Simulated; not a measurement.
# All-electron card of NiCl2

```
CELL_PARAMETERS angstrom
1.73572 1.00212 5.95762
-1.73572 1.00212 5.95762
0.00000 -2.00424 5.95762
ATOMIC_POSITIONS crystal
Ni 0.00000 0.00000 0.00000
Cl 0.25987 0.25987 0.25987
Cl 0.74013 0.74013 0.74013
```

Atoms are numbered in the order listed.

The cell is the one relaxed in the Materials Project (mp-27396), not relaxed further here; entries there can be hypothetical.

Semilocal functionals without U often leave such compounds metallic or with too small a gap, and the real magnetic order may differ.

Other magnetic orders may lie lower; this is the state that the run reached.

Levels of theory: DFT, r2SCAN, all-electron LAPW, scalar-relativistic; DFT, r2SCAN, PAW with the program's default frozen-core files, scalar-relativistic; DFT, r2SCAN, all-electron PAW with datasets made for the crystal, scalar-relativistic.

For LAPW: a Γ-centred 14×14×14 k mesh, Fermi–Dirac smearing of 0.03 eV, basis error target 1 meV/atom, spin-polarised from start moments Ni1 1.5 μB. PAW takes a cutoff of 500 eV at this cell (files made with PBE, cores remade for this functional). The crystal-made all-electron datasets (AE datasets) take a cutoff of 280 eV at this cell. The runs share mesh, smearing and spin set-up. Values come from LAPW unless marked.

```
Pressure at this cell : 1.6 kbar
Volume per atom       : 20.73 Å³
```

Q: Band gap: what does the calculation give?

A: 2.36 eV.

Q: Löwdin charges (with 0.16 e of the cell spilling out of the atomic basis, so their sizes and signs hang on that basis): what does the calculation give?

A: Ni1 1.06, Cl2 -0.45 e.

Q: Predict this quantity. Field gradients Vzz (crystal-made datasets).

A: Ni1 0.24 (η = 0.00), Cl2 -3.48 (η = 0.00) in 10²¹ V/m².

Q: Predict this quantity. Bader charges (from the PAW run).

A: Ni1 +1.12, Cl2 -0.56 e.

Q: Predict this quantity. Stress xx, yy, zz (compression positive).

A: 0.08, 0.08, 0.31 GPa.

Q: Give the computed value. Moments in the spheres.

A: Ni1 1.60, Cl2 0.17 μB.

Q: Predict this quantity. Largest force.

A: 0.0012 Ry/bohr on Cl2.

Q: Predict this quantity. Smallest direct gap on the path.

A: 2.66 eV.

Q: Give the computed value. Moment of the cell.

A: 2.00 μB.

Q: Contact hyperfine fields (crystal-made datasets): what does the calculation give?

A: Ni1 -14.9, Cl2 11.7 T, core polarisation included, positive along the moment of the spin-up electrons.

Run times: 3 timed runs behind this (inputs of 3 atoms) needed 87 s to 2.9 min of wall time each, on one thread of AMD EPYC 9R45 (Zen 5). Launch command: `dft run input.yaml --threads 1 --pin off --max-ram 6144MiB --backend cpu --events-out ev --progress --plain --runs-dir out`. The hosts were shared with other jobs. The program was a development build.
